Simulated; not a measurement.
## CrB under strain

Computed with DFT PBEsol, scalar-relativistic, plane waves, PAW. Run with 420 eV cutoff, 12×6×12 k-mesh, Gaussian smearing of 0.10 eV, no spin polarisation.

The relaxed crystal:

```
CELL_PARAMETERS angstrom
2.89339 0.00000 0.00000
0.00000 7.77349 0.00000
0.00000 0.00000 2.89365
ATOMIC_POSITIONS crystal
Cr 0.50000 0.64546 0.75000
Cr 0.00000 0.85454 0.25000
Cr 0.00000 0.14546 0.75000
Cr 0.50000 0.35454 0.25000
B 0.50000 0.93477 0.75000
B 0.00000 0.56523 0.25000
B 0.00000 0.43477 0.75000
B 0.50000 0.06523 0.25000
```

Deformation: all cell vectors scaled alike, the atoms relaxed, all within the symmetry that the strain leaves. Energies are extrapolated to zero smearing.

| strain (%) | ΔE (meV/atom) | a (Å) | b (Å) | c (Å) |
| --- | --- | --- | --- | --- |
| -6.0 | 319.6 | 2.720 | 7.307 | 2.720 |
| -4.0 | 133.0 | 2.778 | 7.463 | 2.778 |
| -2.0 | 31.1 | 2.836 | 7.618 | 2.836 |
| +0.0 | 0.0 | 2.893 | 7.773 | 2.894 |
| +2.0 | 27.7 | 2.951 | 7.929 | 2.952 |
| +4.0 | 103.6 | 3.009 | 8.084 | 3.009 |
| +6.0 | 218.8 | 3.067 | 8.240 | 3.067 |

(1) What stiffness (1/V) d²E/dε² at zero strain does a cubic fit over all points give?

## Answers

(1) A cubic fit gives (1/V) d²E/dε² = 2949 GPa at zero strain (nine times the bulk modulus at fixed shape).

Wall-clock times with 8 atoms in the input, where recorded: PBEsol single point, 30 s; PBEsol relaxation (6 runs), 98 s to 2.4 min each. They ran on one thread of Arm Neoverse V1. The times give a sense of scale, and aren't a controlled comparison. The hosts were shared, so the times are rough. The program was a development build.
